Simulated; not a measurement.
The calculation used an electronic-structure code, DFT PBE, scalar-relativistic, plane waves, PAW. All cells share a 420 eV cutoff and Γ-centred k meshes spaced at most about 0.3 Å⁻¹ (about 0.25 or finer for metals, 2π included). No spin polarisation in the final relaxations.

All energies are static (0 K, no zero-point motion). Lower structures may exist.

**Question.** Order these relaxed structures of LiNbO₂ by energy, lowest first, with the energy over the lowest of them.
A.

Space group I4/mmm (No. 139). a = 3.993 Å, b = 3.993 Å, c = 7.298 Å, α = 90.00°, β = 90.00°, γ = 90.00°
```json
{"atom": "Li", "site": "2b", "symmetry": "4/mmm", "x": "0.5000", "y": "0.5000", "z": "0.0000"}
{"atom": "Nb", "site": "2a", "symmetry": "4/mmm", "x": "0.0000", "y": "0.0000", "z": "0.0000"}
{"atom": "O", "site": "4c", "symmetry": "mmm.", "x": "0.5000", "y": "0.0000", "z": "0.0000"}
```

B.

Space group P6_3/mmc (No. 194). a = 2.920 Å, b = 2.920 Å, c = 10.532 Å, α = 90.00°, β = 90.00°, γ = 120.00°
```tsv
atom	site	symmetry	x	y	z
Li	2a	-3m.	0.0000	0.0000	0.0000
Nb	2d	-6m2	0.3333	0.6667	0.7500
O	4f	3m.	0.3333	0.6667	0.1238
```

C.

Space group I-4m2 (No. 119). a = 2.940 Å, b = 2.940 Å, c = 9.248 Å, α = 90.00°, β = 90.00°, γ = 90.00°
| atom | site | symmetry | x | y | z |
| --- | --- | --- | --- | --- | --- |
| Li | 2a | -4m2 | 0.0000 | 0.0000 | 0.0000 |
| Nb | 2d | -4m2 | 0.5000 | 0.0000 | 0.2500 |
| O | 2c | -4m2 | 0.0000 | 0.5000 | 0.2500 |
| O | 2b | -4m2 | 0.5000 | 0.5000 | 0.0000 |

**Answer.** B (0 meV/atom), A (614 meV/atom), C (995 meV/atom). Forms: B P6_3/mmc; A I4/mmm; C I-4m2. Counting O atoms around Li and Nb (those within 1.25 times the shortest such distance or 1.15 times the sum of covalent radii): B has Li 6, Nb 6; A has Li 4, Nb 4; C has Li 4, Nb 4.

A magnetic state wasn't ruled out in cells without spin, among them I4/mmm, I-4m2. The P6_3/mmc cell at 9.7 Å³/atom was relaxed from a cell as deposited in COD. With atoms moved at random, P6_3/mmc came back. Other cells relaxed within their symmetry can be saddle points. Some structure types and database cells were kept out of the candidates from the start, so a known form may be missing.

Cost: 3 of the runs behind this (PBE cell relaxation; inputs of 4 to 8 atoms) needed 35 s to 5.1 min of wall time each, on one thread of Arm Neoverse V2. Launch command: `dft run input.yaml --threads 1 --pin off --max-ram 2560MiB --backend cpu --events-out ev --progress --plain --runs-dir out`. The hosts were shared, and the program was a development build.
